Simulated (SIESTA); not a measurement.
The system is GaAgS2.

```
Ag Ga S
1.0
    -2.87700    2.87700    5.14750
     2.87700   -2.87700    5.14750
     2.87700    2.87700   -5.14750
Ag Ga S
2 2 4
Direct
  0.75000 0.25000 0.50000
  0.00000 0.00000 0.00000
  0.25000 0.75000 0.50000
  0.50000 0.50000 0.00000
  0.17900 0.62500 0.05400
  0.87500 0.82100 0.44600
  0.57100 0.12500 0.94600
  0.37500 0.42900 0.55400
```

| Property | Result |
| --- | --- |
| Program | SIESTA 5.4.2 |
| Task | single point |
| Functional | PBE |
| Potentials or basis | PseudoDojo 0.4 standard (PBE files) |
| Basis | DZP (energy shift 0.002 Ry; radii capped at 9.5 bohr) |
| Grid cutoff | 800 Ry |
| Energy shift | 0.002 Ry |
| k mesh | 7 × 7 × 7 |
| Occupations | fermi-dirac, width 0.05 eV |
| Spin | no spin polarisation |

On this cell: pressure 5.7 GPa; largest force 1.277 eV/Å; band gap on the k mesh 1.53 eV, direct.

The same run follows on a disturbed copy (atoms moved at random, drawn with an rms of 0.05 Å):

```
Ag Ga S
1.0
    -2.87700    2.87700    5.14750
     2.87700   -2.87700    5.14750
     2.87700    2.87700   -5.14750
Ag Ga S
2 2 4
Direct
  0.75062 0.25622 0.49847
  0.99715 0.99725 0.99184
  0.24358 0.74575 0.49349
  0.51478 0.50363 0.01678
  0.17262 0.62199 0.05368
  0.87504 0.81929 0.44583
  0.56660 0.12014 0.94494
  0.37905 0.42457 0.56602
```

Task: What changes?

Result: The energy moves by +13.9 meV/atom; pressure 5.9 GPa; largest force 1.912 eV/Å; band gap on the k mesh 1.54 eV, direct.

Forces on the atoms (eV/Å):
```
Ag   0.007  0.002 -0.122
Ag   0.119  0.102 -0.080
Ga  -0.227  0.723 -0.317
Ga   0.006 -0.711 -0.918
S   -0.573 -0.960  0.600
S    1.874  0.280  0.256
S   -0.028  1.321  0.058
S   -1.179 -0.757  0.523
```

Stress tensor (GPa, compression positive):
```
 5.94  1.65 -0.20
 1.65  6.10  0.41
-0.20  0.41  5.63
```

Caveats: semicore shells carry a single zeta, which can move pressures by several GPa and volumes by a few percent; the basis of atomic orbitals isn't converged, which shifts pressures, moduli and gaps; forces of over 1 eV/Å show positions far from the minimum, so gaps and moduli don't describe the material at rest (some runs).

Time and hardware: of two timed runs behind this (PBE single point; inputs of 8 atoms), the shorter took 3.2 min of wall time and the longer 3.4 min, on one thread of Arm Neoverse V2. Launch command: `siesta GaAgS2.fdf > GaAgS2.out 2>&1`. The hosts were shared, so the times are rough.
